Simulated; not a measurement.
A first try at an equation of state with a fit of Mg3Cd, space group Fm-3m, using the program, Python API.

Script `mg3cd.py`:
```python
"""Bulk modulus of Mg3Cd from an E(V) curve."""

import dft as az
import numpy as np
from scipy.optimize import curve_fit

VECTORS = np.array([
    [0.0, 3.49232, 3.49232],
    [3.49232, 0.0, 3.49232],
    [3.49232, 3.49232, 0.0],
])
SITES = [
    ("Mg", [0.0, 0.0, 0.0]),
    ("Mg", [0.25, 0.25, 0.25]),
    ("Mg", [0.75, 0.75, 0.75]),
    ("Cd", [0.5, 0.5, 0.5]),
]


def build(cell):
    crystal = az.Crystal(lattice=az.Lattice.of(cell))
    for symbol, position in SITES:
        crystal = crystal.atom(symbol, position)
    return crystal

def vinet(v, e0, v0, b0, b1):
    eta = (v / v0) ** (1 / 3)
    return e0 + 2 * b0 * v0 / (b1 - 1) ** 2 * (2 - (5 + 3 * b1 * (eta - 1) - 3 * eta) * np.exp(-1.5 * (b1 - 1) * (eta - 1)))


def main() -> None:
    # scale the volume, keep shape and fractions
    volumes, energies = [], []
    for scale in np.linspace(0.88, 1.12, 7):
        cell = VECTORS * scale ** (1 / 3)
        calc = (
            build(cell).calculation()
            .occupations("fermi_dirac", width=0.15)
            .pseudopotentials("paw")
            .functional("lda")
            .basis(470)
            .kpoints(6, 6, 6)
        )
        r = calc.run(threads=1).report
        volume.append(abs(np.linalg.det(cell)) / len(SITES))
        energies.append(r["free_energy_ev"] / len(SITES))
        print(f"V = {volumes[-1]:8.4f} A^3/atom  F = {energies[-1]:.5f} eV/atom")

    guess = (min(energies), volumes[int(np.argmin(energies))], 0.5, 4.5)
    (e0, v0, b0, b1), _ = curve_fit(vinet, np.array(volumes), np.array(energies), p0=guess, maxfev=20000)
    print(f"Vinet fit: V0 = {v0:.4f} A^3/atom, B0 = {160.21766 * b0:.1f} GPa, B1 = {b1:.2f}")
    print("largest residual", round(1000 * float(np.abs(vinet(np.array(volumes), e0, v0, b0, b1) - energies).max()), 3), "meV/atom")


if __name__ == "__main__":
    main()
```

Output of `python mg3cd.py`:
```text
Traceback (most recent call last):
  File "mg3cd.py", line 56, in <module>
    main()
    ~~~~^^
  File "mg3cd.py", line 45, in main
    volume.append(abs(np.linalg.det(cell)) / len(SITES))
    ^^^^^^
NameError: name 'volume' is not defined. Did you mean: 'volumes'?
```

What is wrong, and how is it mended?

The fault: a variable's name is misspelt. Mended:

```diff
--- before
+++ after
@@ -44,3 +44,3 @@
         r = calc.run(threads=1).report
-        volume.append(abs(np.linalg.det(cell)) / len(SITES))
+        volumes.append(abs(np.linalg.det(cell)) / len(SITES))
         energies.append(r["free_energy_ev"] / len(SITES))
```

With that change:

Running `python mg3cd.py` prints:
```text
V =  18.7411 A^3/atom  F = -3455.71972 eV/atom
V =  19.5930 A^3/atom  F = -3455.73571 eV/atom
V =  20.4448 A^3/atom  F = -3455.73949 eV/atom
V =  21.2967 A^3/atom  F = -3455.73353 eV/atom
V =  22.1486 A^3/atom  F = -3455.71981 eV/atom
V =  23.0004 A^3/atom  F = -3455.69992 eV/atom
V =  23.8523 A^3/atom  F = -3455.67515 eV/atom
Vinet fit: V0 = 20.3195 A^3/atom, B0 = 45.0 GPa, B1 = 4.37
largest residual 0.004 meV/atom
```

Caveats:
- Absolute energies stand on the zero of these potentials, so only differences at equal settings mean something.
- The mesh is modest for a metal, so energies can be off by several to tens of meV an atom and pressures by half a GPa or more; differences at equal mesh fare better.
- The smearing is wide enough that free energy and stress hold a thermal part of the electrons.
- The structure comes from a database of computed cells and needn't be a stable or known phase.
- Hardware and time: 15 s on 1 thread of Arm Neoverse V1, with other jobs on the host, peak memory 0.46 GiB.
